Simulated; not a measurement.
## Fe3Cu under changes of volume

One of the cells (11.815 Å³/atom); the others are scaled copies at fixed shape and fractional positions:

```
Cu Fe
1.0
    -1.81007    1.81007    3.60606
     1.81007   -1.81007    3.60606
     1.81007    1.81007   -3.60606
Cu Fe
1 3
Cartesian
  0.0000 0.0000 0.0000
  0.0000 0.0000 3.6061
  1.8101 0.0000 1.8030
  0.0000 1.8101 1.8030
```

The cell comes from a database or a generator and needn't be the stable form of this composition.

```yaml
Program: an electronic-structure code
Functional: PBE
Potentials_or_basis: built-in PAW
Cutoff: "420 eV (not typed: the program's choice for these potentials)"
k_mesh: 10 × 10 × 10
Occupations: fermi-dirac, width 0.05 eV
Spin: collinear spin, ferromagnetic start
Starting_moments: "[0.6, 3.0, 3.0, 3.0] μB"
```

```tsv
volume (Å³/atom)	energy over the lowest point (meV/atom)	pressure (GPa)	moment (μB per cell)
11.106	?	?	?
11.342	11.62	7.3	7.36
11.578	3.32	3.8	7.53
11.815	0.00	0.6	7.66
12.051	1.33	-2.4	7.76
12.287	6.98	-5.2	7.84
12.524	16.53	-7.6	7.91
```

What does the run at 11.106 Å³/atom give?

Energy over the lowest point 25.36 meV/atom; pressure 10.9 GPa; moment 7.13 μB per cell.

Worked out: A Birch-Murnaghan fit of order 3 (a polynomial in V^(-2/3)) to the other rows has its minimum at 11.86 Å³/atom with B0 = V·E''(V) = 155 GPa and B' = 3.1 at fixed shape and positions, which overstates the stiffness. It gives 25.39 meV/atom at 11.106 Å³/atom, against the run's 25.36, and -dE/dV = 11.3 GPa, against 10.9. A parabola through the other rows of the moment, of slope 0.827 μB per Å³/atom there, extrapolates to 7.18 μB, against the run's 7.13.

Energies are extrapolated to zero smearing.

Time and hardware: 7 timed runs behind this (PBE single point; inputs of 4 atoms) needed 26 to 35 s of wall time each (median 30 s), on 2 threads of Arm Neoverse V1. Launch command: `dft run input.yaml --threads 2 --pin off --max-ram 5120MiB --backend cpu --events-out ev --progress --plain --runs-dir out`. The hosts were shared with other jobs. The program was a development build.
